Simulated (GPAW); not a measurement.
# Mo2SeS3 (P3m1) in GPAW: a series of runs

The runs below take Mo2SeS3 through band structure, with PBEsol.

Program: GPAW 26.7.0. These are calculated values, not measurements. Logs are shortened: lines on timing, memory, paths and dates and some standing lists are left out, and cuts for length are marked. The log counts tension as positive stress, the text compression.

### 1 The crystal as given

Symmetry: P3m1, No. 156, trigonal system. The conventional cell has a = 3.217 Å, b = 3.217 Å, c = 13.092 Å, α = 90.00°, β = 90.00°, γ = 120.00°. Mo (site symmetry 3m) has 3 S at 2.41 Å and 3 Se at 2.52 Å as nearest neighbours. Around Mo (site symmetry 3m) lie 6 S at 2.41 Å. Se (site symmetry 3m) has 3 Mo at 2.52 Å as nearest neighbours. S (site symmetry 3m) is surrounded by 3 Mo at 2.41 Å. Around S (site symmetry 3m) lie 3 Mo at 2.41 Å. Around S (site symmetry 3m) lie 3 Mo at 2.41 Å.

The cell comes from a database or a generator and needn't be the stable form of this composition.

### 2 Band structure, PBEsol

run.py

```python
from ase import Atoms
from ase.dft.bandgap import bandgap
from ase.io import write
from ase.units import GPa
from gpaw import GPAW, PW, setup_paths

setup_paths.insert(0, '.')

atoms = Atoms(['Mo', 'Mo', 'Se', 'S', 'S', 'S'],
              cell=[[3.2172830351, 0.0, 0.0],
                    [-1.6086415176, 2.7862488396, 0.0],
                    [0.0, 0.0, 13.09156565]],
              scaled_positions=[[0.0, 0.0, 0.25673034],
                                [0.3333333333, 0.6666666667, 0.74771524],
                                [0.3333333333, 0.6666666667, 0.12666645],
                                [0.3333333333, 0.6666666667, 0.37352606],
                                [0.0, 0.0, 0.62991674],
                                [0.0, 0.0, 0.86544516]],
              pbc=True)

calc = GPAW(mode=PW(600),
            xc='PBEsol',
            kpts={'size': (10, 10, 2), 'gamma': True},
            occupations={'name': 'fermi-dirac', 'width': 0.05},
            nbands=46,
            convergence={'density': 1e-05, 'energy': 1e-05},
            maxiter=150,
            txt='gpaw.txt')
atoms.calc = calc
energy = atoms.get_potential_energy()
forces = atoms.get_forces()
stress = atoms.get_stress()
calc.write('gs.gpw')
write('result.traj', atoms)
print(f'Energy: {energy:.6f} eV')
print('Forces (eV/A):')
print(forces.round(4))
print('Stress (GPa):', (stress / GPa).round(3))
print('Fermi level:', round(calc.get_fermi_level(), 4), 'eV')
print(f'Gap: {bandgap(calc)[0]:.4f} eV, direct: {bandgap(calc, direct=True)[0]:.4f} eV')

path = atoms.cell.bandpath('GMKGALHA,LM,KH', npoints=80, eps=1e-4)
bs_calc = calc.fixed_density(kpts=path, symmetry='off', nbands=70,
                             convergence={'bands': 'CBM+6.0', 'eigenstates': 1e-6}, txt='bands.txt')
bs = bs_calc.band_structure()
bs.write('bs.json')
print(f'Gap on the path: {bandgap(bs_calc)[0]:.4f} eV')
```

Potentials or basis: PAW data sets generated in the run's folder for this functional, pw.

On the command line:

```sh
$ gpaw-setup -f PBEsol Mo S Se
$ OMP_NUM_THREADS=1 python run.py
```

gpaw.txt:

```text
__  _  _
 | _ |_)|_||  |
 |__||  | ||/\| - 26.7.0

Input parameters:
  mode=PW(ecut=600.0),
  convergence={'density': 1e-05, 'energy': 1e-05},
  kpts=MonkhorstPack(size=(10, 10, 2), gamma=True),
  maxiter=150,
  nbands=46,
  occupations=Occupations(name='fermi-dirac', width=0.05),
  xc=XC(name='PBEsol')

Diagonalizing LCAO Hamiltonian
Converting LCAO to pw mode

       S
         Mo

       S

         S

       Mo
         Se

Atoms  # Å, Bohr magnetons
|   | symbol |         x |        y |         z |    initial magnetic moments |
|---|--------|-----------|----------|-----------|-----------------------------|
| 0 |     Mo |  0.000000 | 0.000000 |  3.361002 | ( 0.0000,  0.0000,  0.0000) |
| 1 |     Mo | -0.000000 | 1.857499 |  9.788763 | ( 0.0000,  0.0000,  0.0000) |
| 2 |     Se | -0.000000 | 1.857499 |  1.658262 | ( 0.0000,  0.0000,  0.0000) |
| 3 |      S | -0.000000 | 1.857499 |  4.890041 | ( 0.0000,  0.0000,  0.0000) |
| 4 |      S |  0.000000 | 0.000000 |  8.246596 | ( 0.0000,  0.0000,  0.0000) |
| 5 |      S |  0.000000 | 0.000000 | 11.330032 | ( 0.0000,  0.0000,  0.0000) |

Unit cell  # Å
| periodic |         x |        y |         z |   lengths |     angles |
|----------|-----------|----------|-----------|-----------|------------|
|      yes |  3.217283 | 0.000000 |  0.000000 |  3.217283 |  90.000000 |
|      yes | -1.608642 | 2.786249 |  0.000000 |  3.217283 |  90.000000 |
|      yes |  0.000000 | 0.000000 | 13.091566 | 13.091566 | 120.000000 |

Number of symmetries: 6
Symmetry operations  # r_c * U_cc + t_c -> r_c
|   | kind |            matrix            |
|---|------|------------------------------|
| 0 |  σ   |  1, 1, 0,  0,-1, 0,  0, 0, 1 |
| 1 |  E   |  1, 0, 0,  0, 1, 0,  0, 0, 1 |
| 2 |  C3  |  0, 1, 0, -1,-1, 0,  0, 0, 1 |
| 3 |  σ   |  0,-1, 0, -1, 0, 0,  0, 0, 1 |
| 4 |  σ   | -1, 0, 0,  1, 1, 0,  0, 0, 1 |
| 5 |  C3  | -1,-1, 0,  1, 0, 0,  0, 0, 1 |

BZ-sampling:
  Number of BZ points: 200
  Number of IBZ points: 28

  Monkhorst-Pack size: [10, 10, 2]
  Monkhorst-Pack shift: [0.05, 0.05, 0.25]

K-points  # in reciprocal-cell coordinates
|     |                                coordinates |     weight |
|-----|--------------------------------------------|------------|
|   0 | (  0.00000000,   0.00000000,   0.00000000) | 0.00500000 |
|   1 | (  0.00000000,   0.00000000,   0.50000000) | 0.00500000 |
|   2 | (  0.10000000,   0.00000000,   0.00000000) | 0.03000000 |
|   3 | (  0.10000000,   0.00000000,   0.50000000) | 0.03000000 |
|   4 | (  0.20000000,  -0.10000000,   0.00000000) | 0.03000000 |
|   5 | (  0.20000000,  -0.10000000,   0.50000000) | 0.03000000 |
|   6 | (  0.20000000,   0.00000000,   0.00000000) | 0.03000000 |
|   7 | (  0.20000000,   0.00000000,   0.50000000) | 0.03000000 |
|   8 | (  0.30000000,  -0.10000000,   0.00000000) | 0.06000000 |
|   9 | (  0.30000000,  -0.10000000,   0.50000000) | 0.06000000 |
| ... |                                            |            |
|  27 | (  0.50000000,   0.50000000,   0.50000000) | 0.01500000 |

Plane wave coefficients: 3961
Cutoff: 600.0 eV

Spin-components: 1 (collinear spins)
Bands:           46
Projectors:      32
Spin-degeneracy: 2
Datatype:        complex128

Parallelization:
  kpt:    1
  domain: 1
  band:   1

Density:
  Valence electrons: 52.0
  Components: 1
  Grid points: [20 20 75]
  Charge: 0.0  # |e|

Potential:
  Grid points: [20 20 75]

species:
  Mo:
    name:    Molybdenum
    Z:       42.0
    valence: 14
    core:    28
    charge:  0.0  # [|e|]
    compensation charges:
      type: gauss
      rc: 0.38  # [Å]
      lmax: 2
    cutoffs:
      filter: 2.16  # [Å]
      core: 1.42  # [Å]
    projectors
    | kind |    occ | energy [eV] | rcut [Å] |
    |------|--------|-------------|----------|
    |   4s |  2.000 |     -64.262 |    1.238 |
    |   5s |  1.000 |      -4.116 |    1.238 |
    |   4p |  6.000 |     -38.461 |    1.296 |
    |   5p |  0.000 |      -1.012 |    1.296 |
    |   4d |  5.000 |      -3.770 |    1.296 |
    |    d |        |      23.442 |    1.296 |

    Using partial waves for Mo as LCAO basis

  Se:
    name:    Selenium
    Z:       34.0
    valence: 6
    core:    28
    charge:  0.0  # [|e|]
    compensation charges:
      type: gauss
      rc: 0.27  # [Å]
      lmax: 2
    cutoffs:
      filter: 1.77  # [Å]
      core: 2.67  # [Å]
    projectors
    | kind |    occ | energy [eV] | rcut [Å] |
    |------|--------|-------------|----------|
    |   4s |  2.000 |     -17.281 |    0.847 |
    |   4p |  4.000 |      -6.511 |    1.005 |
    |    s |        |       9.930 |    0.847 |
    |    p |        |      20.700 |    1.005 |
    |    d |        |       0.000 |    0.847 |

    Using partial waves for Se as LCAO basis

  S:
    name:    Sulfur
    Z:       16.0
    valence: 6
    core:    10
    charge:  0.0  # [|e|]
    compensation charges:
      type: gauss
      rc: 0.24  # [Å]
      lmax: 2
    cutoffs:
      filter: 1.77  # [Å]
      core: 1.66  # [Å]
    projectors
    | kind |    occ | energy [eV] | rcut [Å] |
    |------|--------|-------------|----------|
    |   3s |  2.000 |     -17.192 |    0.974 |
    |   3p |  4.000 |      -6.978 |    0.979 |
    |    s |        |      10.020 |    0.974 |
    |    p |        |      20.234 |    0.979 |
    |    d |        |       0.000 |    0.900 |

    Using partial waves for S as LCAO basis

Reference energy: -318728.352063  # eV

eigensolver:
  PPCG
  Converge bands: occupied
  niter=2

density mixing:
  MSR1-Mixer
  Pratt-step length: 0.05
  Maximum mixing coefficient: 0.75
  Old densities: 10
  SVD Regularization: 0.005
  Good broyden scale: 1.0
  Trust region scale: 1.0
  Backstep threshold: 4.0
  History deletion threshold: 6.0
  Fourier metric: weight=20.0, sigma=0.015

occupation numbers:
  Fermi-Dirac:
    width: 0.0500  # eV

poisson solver:
  ecut: 4800.0  # eV

xc functional:
  name: PBEsol with 2 nearest neighbor stencil

convergence criteria:
- Maximum integral of absolute [dens]ity change: 1e-05 electrons / valence electron
- Maximum [total energy] change in last 3 cyles: 1e-05 eV / valence electron
- Maximum integral of absolute [eigenst]ate change: 4e-08 eV^2 / valence electron
maximum number of iterations: 150

SCF iterations
|iter     | |      energy | eigst |  dens |
|---------|-|-------------|-------|-------|
|iter:   1| |  -49.292120 | +0.55 |       |
|iter:   2| |  -48.515749 | -1.17 | -1.00 |
|iter:   3| |  -46.672266 | -1.16 | -1.07 |
|iter:   4| |  -46.698154 | -1.77 | -1.44 |
|iter:   5| |  -46.500659 | -2.37 | -1.62 |
|iter:   6| |  -46.499936 | -2.77 | -1.83 |
|iter:   7| |  -46.475405 | -3.12 | -1.98 |
|iter:   8| |  -46.470277 | -3.62 | -2.32 |
|iter:   9| |  -46.469758 | -4.43 | -2.85 |
|iter:  10| |  -46.469743 | -5.57 | -3.25 |
|iter:  11| |  -46.469742c| -6.45 | -3.73 |
|iter:  12| |  -46.469742c| -7.59c| -4.43 |
|iter:  13| |  -46.469742c| -8.34c| -5.06c|

Converged in 13 steps
Energy contributions relative to reference atoms: (reference = -318728.352063)

Energy contributions:
  Kinetic:          -7.454439
  Coulomb:          -5.608962
  Zero:             -0.297182
  External:          0.000000
  Xc:              -33.109158
  Entropy:          -0.000004
  Spinorbit:         0.000000
  ----------------------------
  Free energy:     -46.469744
  Extrapolated:    -46.469742

dipole moment: (-23.172254, -24.377763, -0.509202)  # |e|*Ang

Fermi level: 7.677
Eigenvalues  # (at kpt = [0.000, 0.000, 0.000])
| band index |      eig [eV] | occ [0-2] |
|------------|---------------|-----------|
|          0 |       -54.270 |     2.000 |
|        ... |               |           |
|         18 |         4.457 |     2.000 |
|         19 |         4.987 |     2.000 |
|         20 |         4.987 |     2.000 |
|         21 |         5.745 |     2.000 |
|         22 |         5.745 |     2.000 |
|         23 |         5.837 |     2.000 |
[... 8 lines left out ...]
|         32 |        10.144 |     0.000 |
|         33 |        10.144 |     0.000 |
|        ... |               |           |
|         45 |        19.669 |     0.000 |

Gap: 0.930 eV
Transition (v -> c):
  (s=0, k=0, n=25, [0.00, 0.00, 0.00]) -> (s=0, k=18, n=26, [0.40, 0.30, 0.00])
Direct/indirect transitions are different
Direct gap: 1.417 eV
Transition at: (s=0, k=18, n=25, [0.40, 0.30, 0.00])

Forces  # eV/Ang
|        x |        y |        z |
|----------|----------|----------|
| -0.00000 |  0.00000 |  0.03017 |  # Mo   0
|  0.00000 |  0.00000 |  0.01009 |  # Mo   1
|  0.00000 |  0.00000 |  0.12205 |  # Se   2
| -0.00000 |  0.00000 | -0.15686 |  # S    3
|  0.00000 |  0.00000 |  0.12791 |  # S    4
| -0.00000 | -0.00000 | -0.13317 |  # S    5

Stress tensor  # eV/Ang^3
|        x |         y |         z |
|----------|-----------|-----------|
| 0.024935 |  0.000000 |  0.000000 |
| 0.000000 |  0.024935 | -0.000000 |
| 0.000000 | -0.000000 |  0.010851 |

# Writing to gs.gpw (mode='')
```

Run time: 5.1 min. Hardware: 1 thread of Arm Neoverse V2, shared host; peak memory 0.79 GiB.

What came out:

| Quantity | Value |
| --- | --- |
| Free energy | -46.4697 eV |
| Pressure | -3.2 GPa |
| Largest force | 0.157 eV/Å |
| Band gap on the k mesh | 0.93 eV, indirect (least direct gap 1.42 eV) |
| Band gap along the path | 0.78 eV, indirect (least direct gap 1.17 eV) |

Forces on the atoms (eV/Å):
```
Mo   0.000  0.000  0.030
Mo   0.000  0.000  0.010
Se   0.000  0.000  0.122
S    0.000  0.000 -0.157
S    0.000  0.000  0.128
S    0.000  0.000 -0.133
```

Stress tensor (GPa, compression positive):
```
-3.99  0.00  0.00
 0.00 -3.99  0.00
 0.00  0.00 -1.74
```

Levels at the corners of the path, in eV from the valence-band top:
| point | band 24 | band 25 | band 26 | band 27 | band 28 | band 29 |
| --- | --- | --- | --- | --- | --- | --- |
| Γ | -1.44 | -0.85 | 0.00 | 1.98 | 1.98 | 2.29 |
| M | -1.33 | -1.06 | -1.05 | 1.39 | 1.78 | 1.89 |
| K | -2.46 | -0.76 | -0.39 | 0.78 | 1.26 | 2.06 |
| Γ | -1.44 | -0.85 | 0.00 | 1.98 | 1.98 | 2.29 |
| A | -1.53 | -0.39 | -0.14 | 1.98 | 1.98 | 2.29 |
| L | -1.32 | -1.07 | -1.05 | 1.39 | 1.78 | 1.92 |
| H | -2.51 | -0.76 | -0.40 | 0.78 | 1.26 | 2.36 |
| A | -1.53 | -0.39 | -0.14 | 1.98 | 1.98 | 2.29 |
| L | -1.32 | -1.07 | -1.05 | 1.39 | 1.78 | 1.92 |
| M | -1.33 | -1.06 | -1.05 | 1.39 | 1.78 | 1.89 |
| K | -2.46 | -0.76 | -0.39 | 0.78 | 1.26 | 2.06 |
| H | -2.51 | -0.76 | -0.40 | 0.78 | 1.26 | 2.36 |

Caveat: the mesh misses the band edges, which the band path finds closer together; this functional lacks dispersion, which binds the layers, so the pressure and a relaxed spacing across them are unreliable. Expect the measured gap to be larger: semilocal functionals such as PBEsol lack the derivative discontinuity.

### 3 Band structure, PBEsol, spin-orbit coupling, no magnetisation

run.py, as its differences from that of step 2:

```diff
@@ -1 +1,2 @@
+import numpy as np
 from ase import Atoms
@@ -5,2 +6,3 @@
 from gpaw import GPAW, PW, setup_paths
+from gpaw.spinorbit import soc_eigenstates
 
@@ -47 +49,7 @@
 print(f'Gap on the path: {bandgap(bs_calc)[0]:.4f} eV')
+
+soc = soc_eigenstates(bs_calc, theta=0, phi=0)
+np.savetxt('soc_bands.dat', soc.eigenvalues(), fmt='%.4f')
+mesh = soc_eigenstates('gs.gpw', theta=0, phi=0)
+np.savetxt('soc_mesh.dat', mesh.eigenvalues(), fmt='%.4f')
+print('Fermi level with spin-orbit coupling:', round(mesh.fermi_level, 4), 'eV')
```

Potentials or basis: PAW data sets generated in the run's folder for this functional, pw.

On the command line:

```sh
$ gpaw-setup -f PBEsol Mo S Se
$ OMP_NUM_THREADS=1 python run.py
```

Wall time 5 min (1 thread of Arm Neoverse V2, shared host); peak memory 0.93 GiB.

It converged, with:

| Quantity | Value |
| --- | --- |
| Free energy | -46.4697 eV |
| Pressure | -3.2 GPa |
| Largest force | 0.157 eV/Å |
| Band gap on the k mesh | 0.92 eV, indirect (least direct gap 1.33 eV) |
| Band gap along the path | 0.77 eV, indirect (least direct gap 1.08 eV) |

Forces in eV/Å, atoms in the order of the input:
```
Mo   0.000  0.000  0.030
Mo   0.000  0.000  0.010
Se   0.000  0.000  0.122
S    0.000  0.000 -0.157
S    0.000  0.000  0.128
S    0.000  0.000 -0.133
```

Stress tensor (GPa, compression positive):
```
-3.99  0.00  0.00
 0.00 -3.99  0.00
 0.00  0.00 -1.74
```

Levels at the corners of the path, in eV from the valence-band top:
```
point  band 49  band 50  band 51  band 52  band 53  band 54  band 55  band 56
    Γ    -0.85    -0.85     0.00     0.00     1.93     1.93     2.02     2.02
    M    -1.11    -1.11    -1.00    -1.00     1.38     1.38     1.76     1.76
    K    -0.84    -0.70    -0.47    -0.31     0.77     0.78     1.24     1.26
    Γ    -0.85    -0.85     0.00     0.00     1.93     1.93     2.02     2.02
    A    -0.38    -0.38    -0.14    -0.14     1.93     1.93     2.02     2.02
    L    -1.11    -1.11    -1.00    -1.00     1.38     1.38     1.76     1.76
    H    -0.84    -0.69    -0.48    -0.31     0.77     0.78     1.24     1.26
    A    -0.38    -0.38    -0.14    -0.14     1.93     1.93     2.02     2.02
    L    -1.11    -1.11    -1.00    -1.00     1.38     1.38     1.76     1.76
    M    -1.11    -1.11    -1.00    -1.00     1.38     1.38     1.76     1.76
    K    -0.84    -0.70    -0.47    -0.31     0.77     0.78     1.24     1.26
    H    -0.84    -0.69    -0.48    -0.31     0.77     0.78     1.24     1.26
```

Caveat: spin-orbit coupling was added after a scalar SCF, so levels and gaps hold it while energy, forces, pressure and moments don't; this program's spin-orbit splittings come out too wide for heavy elements; the mesh misses the band edges, which the band path finds closer together; this functional lacks dispersion, which binds the layers, so the pressure and a relaxed spacing across them are unreliable.
